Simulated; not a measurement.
# YAlGe: relaxation and properties

The task here is to estimate one member of a computed series from the others.

Method: DFT PBE, scalar-relativistic, plane waves, PAW.

## The structure to begin with

Symmetry: Cmcm, No. 63, orthorhombic system. Conventional cell: a = 4.050 Å, b = 10.440 Å, c = 5.765 Å, α = 90.00°, β = 90.00°, γ = 90.00°. Y (site symmetry m2m) is surrounded by 5 Ge at 2.94 to 3.09 Å and 4 Al at 3.18 Å. Al (site symmetry 2/m) has 4 Ge at 2.72 Å and 2 Al at 2.88 Å as nearest neighbours. Ge (site symmetry m2m) is surrounded by 4 Al at 2.72 Å and 5 Y at 2.94 to 3.09 Å.

As a file:

```cif
data_structure
_symmetry_space_group_name_H-M 'P 1'
_symmetry_Int_Tables_number 1
_cell_length_a 5.5991
_cell_length_b 5.5991
_cell_length_c 5.7646
_cell_angle_alpha 90.000
_cell_angle_beta 90.000
_cell_angle_gamma 137.591
_cell_volume 121.88
loop_
_atom_site_label
_atom_site_type_symbol
_atom_site_fract_x
_atom_site_fract_y
_atom_site_fract_z
_atom_site_occupancy
Y1 Y 0.69010 0.30990 0.75000 1
Y2 Y 0.30990 0.69010 0.25000 1
Al1 Al 0.00000 0.00000 0.50000 1
Al2 Al 0.00000 0.00000 0.00000 1
Ge1 Ge 0.39420 0.60580 0.75000 1
Ge2 Ge 0.60580 0.39420 0.25000 1
```

The structure comes from the Crystallography Open Database.

The first run:

(A quick probe on a coarse mesh, which set the mesh and smearing, is not shown.)

input.yaml reads:

```yaml
crystal:
  lattice:
    - [2.0252, -5.22, 0.0]
    - [2.0252, 5.22, 0.0]
    - [0.0, 0.0, 5.7646]
  atoms:
    - { symbol: "Y", position: [0.6901, 0.3099, 0.75] }
    - { symbol: "Y", position: [0.3099, 0.6901, 0.25] }
    - { symbol: Al, position: [0.0, 0.0, 0.5] }
    - { symbol: Al, position: [0.0, 0.0, 0.0] }
    - { symbol: Ge, position: [0.3942, 0.6058, 0.75] }
    - { symbol: Ge, position: [0.6058, 0.3942, 0.25] }
basis:
  ecutwfc: 420
kpoints:
  mp_grid: { grid: [10, 10, 6] }
hamiltonian:
  xc: pbe
scf:
  occupations: { method: gaussian, width: 0.1 }
output:
  forces: true
  stress: true
  eigenvalues: true
relax:
  adjacent_minimum: "off"
  f_tol: 0.005
  max_steps: 80
  cell: { stress_tol: 0.05 }
```

Among the steps run: Full relaxation; Bands, states and charges; The same geometry with r2SCAN; Level of theory: PBE with spin-orbit coupling; Level of theory: PBEsol.

One of the session's tables, all rows but one given; the rest of the session is left out.

```
                       level  pressure (GPa)
                         PBE             0.0
                      r2SCAN               ?
PBE with spin-orbit coupling             0.0
                      PBEsol            -2.8
```

**Question.** Estimate the row for r2SCAN.

**Answer.** pressure (GPa): -1.0. In the column «pressure (GPa)» it lies between PBEsol (-2.8) and PBE (0.0).

All at the geometry relaxed with the first. The spin-orbit run may use another mesh or path, so its gap and time are not quite like for like.

Wall time of the runs with 6 atoms in the input, where recorded: PBE single point (2 runs), 5.5 to 96 s each; PBE cell relaxation, 65 s; PBEsol single point, 1.8 min; r2SCAN single point, 2.4 min; PBE single point with spin-orbit coupling, 3.4 min. They ran on one thread (processor not recorded). This isn't a like-for-like benchmark. The program was a development build.
